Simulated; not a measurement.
# ZrS2 (P-3m1) in the unnamed code: further runs

Aim: see how the results for ZrS2 move with the level of theory and the settings. Levels: RPBE+D3(BJ), r2SCAN-EpsX, PBEsol+D4+U. Tasks: optical spectrum, electric field gradients, relaxation of cell and atoms.

All numbers are computed with the unnamed code; they aren't measurements. Logs are shortened: lines on timing, memory, paths and dates and some standing lists are left out, and cuts for length are marked.

## 1. Starting point

The structure is trigonal, space group P-3m1 (No. 164). Conventional cell: a = 3.691 Å, b = 3.691 Å, c = 6.041 Å, α = 90.00°, β = 90.00°, γ = 120.00°. Around Zr (site symmetry -3m) lie 6 S at 2.57 Å. S (site symmetry 3m) is surrounded by 3 Zr at 2.57 Å.

The cell is a database's computed one.

## 2. Optical spectrum, RPBE+D3(BJ)

The input, input.yaml:

```yaml
crystal:
  lattice:
    - [3.69138255, 0.0, 0.0]
    - [-1.845691275, 3.1968310634, 0.0]
    - [0.0, 0.0, 6.04107701]
  atoms:
    - { symbol: Zr, position: [0.0, 0.0, 0.0] }
    - { symbol: S, position: [0.3333333333, 0.6666666667, 0.23790997] }
    - { symbol: S, position: [0.6666666667, 0.3333333333, 0.76209003] }
hamiltonian:
  xc: rpbe
  pseudopotentials: { kind: paw, source: jth }
  dispersion: d3bj
kpoints:
  mp_grid: { grid: [8, 8, 5] }
scf:
  occupations: { method: gaussian, width: 0.1 }
  n_extra_bands: 12
output:
  eigenvalues: true
  optics: { e_range: [0, 14], sigma: 0.1, nscf_kmesh: { grid: [11, 11, 7] } }
```

Potentials or basis: JTH PAW.

Command:

```bash
dft run input.yaml --threads 2 --pin off --max-ram 5120MiB --backend cpu --events-out ev --progress --plain --runs-dir out
```

The program printed:

```text
Warning: the checks of this Zr dataset prove no rule for summing its radial tables, as where they were carried onto another mesh than they were made on, and Gregory's rule is taken, under which a leading mesh point left out moves its sums only by what lay on the interval it spanned. That does not make them correct, and they differ from Quantum ESPRESSO's on this file; a re-export a fraction of a mesh step off can move them. hamiltonian.pseudopotentials.radial_quadrature: simpson_from_first_knot sums it by `pw.x`'s rule; on a PAW file no value gives `pw.x`'s numbers. What more to know: hamiltonian.pseudopotentials.radial_quadrature, in the input reference
Warning: the checks of this S dataset prove no rule for summing its radial tables, as where they were carried onto another mesh than they were made on, and Gregory's rule is taken, under which a leading mesh point left out moves its sums only by what lay on the interval it spanned. That does not make them correct, and they differ from Quantum ESPRESSO's on this file; a re-export a fraction of a mesh step off can move them. hamiltonian.pseudopotentials.radial_quadrature: simpson_from_first_knot sums it by `pw.x`'s rule; on a PAW file no value gives `pw.x`'s numbers. What more to know: hamiltonian.pseudopotentials.radial_quadrature, in the input reference
Warning: RAYON_NUM_THREADS=2 ignored (pool sized by the plan → 2); use --threads N
scf.n_extra_bands = 12 over 12 filled bands (N_el = 24.0): the run solves 24 bands
Engine: dft, aarch64-unknown-linux-gnu
Pseudopotentials: kind: paw
Pseudopotential: Zr, paw, valence charge 12, recommended cutoff 990 eV (normal), Zr.paw
Pseudopotential: S, paw, valence charge 6, recommended cutoff 780 eV (normal), S.paw
Functional definition: RPBE
  parameter kappa = 0.804
  parameter beta = 0.06672455060314922
  exchange = rpbe_x(kappa = kappa, mu = beta*pi^2/3)
  correlation = pbe_c(beta = beta)
Crystal: 3 atoms, lattice volume = 71.289 Å³
Basis set: ecut = 990 eV, 5083 PW (Γ)
Bands: 24, of which v1, the nominal top of the filled ones, is band 12 counted from 1 (11 counted from 0)
Symmetry: 12 space group operations
Space group: P-3m1 (ITA 164), of the structure as read, at distance tolerance 4.1e-5 Å
k-points: 40 of 320
Non-local potential: Zr, projectors of the file, l = 0: 2, l = 1: 2, l = 2: 2
Non-local potential: S, projectors of the file, l = 0: 2, l = 1: 2
PAW form: soft (Blöchl's): semilocal exchange-correlation on the pseudo side does not see the compensation charge
PAW frozen core: Zr, regenerated for the run's functional, and the local potential with it (the file was generated under x = pbe(κ = 0.804, μ = 0.2195149727645171), c = pbe(β = 0.06672455060314922))
PAW frozen core: S, regenerated for the run's functional, and the local potential with it (the file was generated under x = pbe(κ = 0.804, μ = 0.2195149727645171), c = pbe(β = 0.06672455060314922))
PAW one-centre angular grid: Zr, 590 points (default); XC on 111 of its mesh's 921 points in the sphere
PAW one-centre angular grid: S, 110 points (default); XC on 64 Gauss nodes
Initial density: superposition of atomic densities (chi_scale 0.1, normalization cell, long waves kept (reshape's long-wave potential 0.07 eV rms))
Initial wavefunctions: pseudopotential atomic-orbital guess
Functional: x = rpbe, c = pbe(β = 0.06672455060314922)
SCF iter   1: F=—  HF=-6007.726328 eV  |F-HF|=—  |Δ(HF+E_count)|=         —  Δρ=5.88e-2  dr2=3.25e0  ethr=3.10e-3  ⟨swp⟩=11.3  Hψ=8883  notcnv=0  defer=69
preconditioner: auto → Resta (q_TF=auto, 2.276 Å⁻¹)  ε∞=3.2  [insulator: Δε(μ)=1.177 eV  Ē_g=11.978 eV  σ=0.100 eV  W_gap=1.00  n_scr=22 (ndim 8)  ℏωp=17.6 eV  f_vac=0.008  D(μ)=0.00/eV (n_scr^D=0)  ε∞_Penn≈3.2]
SCF iter   2: F=—  HF=-6006.961286 eV  |F-HF|=—  |Δ(HF+E_count)|=   7.65e-1  Δρ=2.91e-2  dr2=4.36e-1  ethr=3.10e-3  ⟨swp⟩=3.1  Hψ=1751  notcnv=0  defer=248
SCF iter   3: F=—  HF=-6006.897663 eV  |F-HF|=—  |Δ(HF+E_count)|=   6.36e-2  Δρ=8.76e-3  dr2=4.39e-2  ethr=1.82e-3  ⟨swp⟩=2.6  Hψ=1240  notcnv=0  defer=248
SCF iter   4: F=—  HF=-6006.903731 eV  |F-HF|=—  |Δ(HF+E_count)|=   6.07e-3  Δρ=9.05e-4  dr2=1.79e-3  ethr=1.83e-4  ⟨swp⟩=2.5  Hψ=1241  notcnv=0  defer=248
SCF iter   5: F=—  HF=-6006.904393 eV  |F-HF|=—  |Δ(HF+E_count)|=   6.62e-4  Δρ=4.24e-4  dr2=1.74e-4  ethr=7.44e-6  ⟨swp⟩=3.1  Hψ=1407  notcnv=0  defer=248
SCF iter   6: F=—  HF=-6006.904482 eV  |F-HF|=—  |Δ(HF+E_count)|=   8.94e-5  Δρ=8.34e-5  dr2=6.11e-6  ethr=7.24e-7  ⟨swp⟩=2.3  Hψ=1123  notcnv=0  defer=248
SCF iter   7: F=—  HF=-6006.904522 eV  |F-HF|=—  |Δ(HF+E_count)|=   3.97e-5  Δρ=3.21e-5  dr2=7.38e-7  ethr=2.55e-8  ⟨swp⟩=3.5  Hψ=1385  notcnv=0  defer=248
SCF iter   8: F=—  HF=-6006.904616 eV  |F-HF|=—  |Δ(HF+E_count)|=   9.41e-5  Δρ=1.07e-5  dr2=1.79e-7  ethr=3.07e-9  ⟨swp⟩=3.1  Hψ=1572  notcnv=0  defer=248
SCF iter   9: F=—  HF=-6006.904616 eV  |F-HF|=—  |Δ(HF+E_count)|=   6.51e-8  Δρ=3.86e-6  dr2=2.25e-8  ethr=7.44e-10  ⟨swp⟩=2.1  Hψ=965  notcnv=0  defer=248
SCF iter  10: F=—  HF=-6006.904616 eV  |F-HF|=—  |Δ(HF+E_count)|=   9.96e-9  Δρ=7.20e-7  dr2=3.52e-10  ethr=9.39e-11  ⟨swp⟩=3.4  Hψ=1326  notcnv=0  defer=248
SCF iter  11: F=—  HF=-6006.904616 eV  |F-HF|=—  |Δ(HF+E_count)|=  6.60e-10  Δρ=1.35e-7  dr2=1.29e-11  ethr=1.47e-12  ⟨swp⟩=2.6  Hψ=1308  notcnv=0  defer=248
SCF iter  12: F=-6006.904616 eV  HF=-6006.904616 eV  |F-HF|=1.82e-12  |Δ(HF+E_count)|=  3.46e-11  Δρ=3.67e-8  dr2=1.30e-12  ethr=1.00e-12  ⟨swp⟩=15.3  Hψ=6063  notcnv=0
SCF 1 converged in 12 iterations: F = -6006.904616 eV  dr2 = 1.30e-12
NSCF: frozen V_eff on 94 k-points
Optics k sum: 0 of 94 k-points
Optics k sum: 5 of 94 k-points
Optics k sum: 10 of 94 k-points
Optics k sum: 15 of 94 k-points
Optics k sum: 19 of 94 k-points
Optics k sum: 24 of 94 k-points
[... 34 lines left out ...]
Optics k sum: 90 of 94 k-points
Optics k sum: 94 of 94 k-points
NSCF: frozen V_eff on 1 k-points
NSCF: frozen V_eff on 1 k-points
NSCF: frozen V_eff on 1 k-points
NSCF: frozen V_eff on 1 k-points
NSCF: frozen V_eff on 1 k-points
SCF converged after 12 iterations
Free energy (F): -6006.904616 eV
Harris-Foulkes:  -6006.904616 eV  (|F-HF|=1.82e-12)
Internal energy: -6006.904616 eV  (E = F + TS)
E sigma→0 (E₀):  -6006.904616 eV
Fermi energy:    7.087574 eV
--- Per-component energies (eV) ---
  E_band       = -176.592320
  E_kinetic    = 570.531381
  E_local      = -1685.766996  (includes V_loc(G=0)·N_el)
  E_nonlocal   = 409.448500
  E_hartree    = 501.464139
  E_xc         = -386.301187
  E_vxc        = -415.326157  (∫ρ·V_xc dr)
  E_paw        = -4143.059967  (= ΣΔE_a)
  E_vpaw       = -58.407438  (= ΣTr[D̂ρ^β])
  E_aug_tail   = 0.000090  (compensation charges beyond the density's cutoff)
  E_ewald      = -1268.283280
  E_disp       = -4.783901  (pairwise vdW)
  E_core_change = -0.153396  (= ΣΔE_core)
  E_smearing   = -0.000000  (= −TS)
  E_closure    = 0.000000  (closes the sum)
  Σ components = -6006.904616   (vs F -6006.904616, Δ=0.00e0)
--- Band table (eV; the first three rows and the last of 40) ---
  k-point 0: bands = ["-42.4905", "-20.5459", "-20.3944", "-20.3944", "-6.0221", "-4.6391", "2.3850", "3.7753", "3.7753", "6.4423", "6.4423", "6.4890", "8.1714", "8.1714", "9.0233", "11.5379", "11.5379", "12.5286", "12.5290", "16.1537", "16.1537", "18.4639", "19.4306", "20.4419"]
  k-point 1: bands = ["-42.4905", "-20.5460", "-20.3944", "-20.3944", "-5.9678", "-4.7272", "2.6177", "3.7845", "3.7845", "6.0039", "6.4089", "6.4089", "8.1630", "8.1630", "9.1733", "11.6306", "11.6306", "12.6103", "12.9961", "16.2164", "16.2164", "17.3752", "19.7345", "19.7345"]
  k-point 2: bands = ["-42.4905", "-20.5462", "-20.3944", "-20.3944", "-5.8618", "-4.8860", "3.1236", "3.7997", "3.7997", "5.1918", "6.3558", "6.3558", "8.1491", "8.1491", "9.3151", "11.7880", "11.7880", "12.8324", "13.9300", "16.1179", "16.2881", "16.2881", "19.1026", "19.3535"]
  k-point 39: bands = ["-42.4714", "-20.5919", "-20.5249", "-20.4868", "-4.9013", "-4.7203", "2.8896", "3.2316", "3.8769", "4.5077", "4.7078", "5.1223", "8.6840", "9.5541", "9.6990", "11.6377", "12.4266", "14.3491", "15.2158", "15.6755", "16.3179", "17.0352", "17.6760", "18.5242"]
```

optics.tsv:

```text
# E[eV]	eps2_xx	eps2_yy	eps2_zz	eps2_xy	eps2_xz	eps2_yz	eps1_xx	eps1_yy	eps1_zz	eps1_xy	eps1_xz	eps1_yz	loss_summed_bands_xx	loss_summed_bands_yy	loss_summed_bands_zz	eps1_completed_xx	eps1_completed_yy	eps1_completed_zz	eps2_completed_xx	eps2_completed_yy	eps2_completed_zz	loss_completed_xx	loss_completed_yy	loss_completed_zz
[... 691 lines left out ...]
6.470000	6.907101e0	6.907101e0	8.255632e0	-3.978299e-16	1.813364e-15	-2.590520e-16	-3.797633e0	-3.797633e0	2.009019e-1	2.394856e-16	-6.497337e-16	8.849409e-17	1.111716e-1	1.111716e-1	1.210577e-1	-3.621356e0	-3.621356e0	4.185300e-1	6.907101e0	6.907101e0	8.255632e0	1.135621e-1	1.135621
```

It took 62 s on 2 threads of Arm Neoverse V2, shared host; peak memory 1 GiB.

What came out:

```
Free energy            : -6006.9046 eV
Band gap on the k mesh : 1.11 eV, indirect (least direct gap 1.68 eV)
```

Levels at points of the mesh, in eV from the valence-band top:
| k point | band 8 | band 9 | band 10 | band 11 | band 12 | band 13 | band 14 | band 15 | band 16 | band 17 |
| --- | --- | --- | --- | --- | --- | --- | --- | --- | --- | --- |
| (0.00, 0.00, 0.00) | -2.76 | -2.76 | -0.09 | -0.09 | -0.04 | 1.64 | 1.64 | 2.49 | 5.01 | 5.01 |
| (0.00, -0.50, 0.00) | -2.54 | -2.43 | -2.32 | -1.62 | -1.16 | 1.25 | 3.29 | 3.55 | 5.67 | 6.00 |

Dielectric function (mean over the directions given):
| energy (eV) | real part | imaginary part |
| --- | --- | --- |
| 0.30 | 9.68 | 0.00 |
| 1.00 | 10.68 | 0.00 |
| 1.70 | 17.12 | 1.42 |
| 2.40 | 10.52 | 17.69 |
| 3.10 | 1.53 | 4.94 |
| 3.90 | 6.90 | 3.47 |
| 4.60 | 6.85 | 5.30 |
| 5.30 | 4.58 | 10.69 |
| 6.00 | 0.76 | 8.90 |
| 6.70 | -2.53 | 6.07 |
| 7.50 | -0.48 | 3.60 |
| 8.20 | 0.12 | 4.03 |
| 8.90 | 0.39 | 3.99 |
| 9.60 | -0.79 | 3.54 |
| 10.30 | -1.43 | 2.75 |
| 11.10 | -0.74 | 2.11 |
| 11.80 | -0.23 | 2.25 |
| 12.50 | -0.40 | 2.69 |
| 13.20 | -1.77 | 2.42 |
| 14.00 | -1.52 | 1.04 |

Caveat: odd divisions of the mesh miss points on the zone boundary, where band edges often lie, so the gap on the mesh can be too wide; spectra need much finer meshes, so this one isn't converged; independent-particle spectra lack excitons.

[end of part 1 of 2]
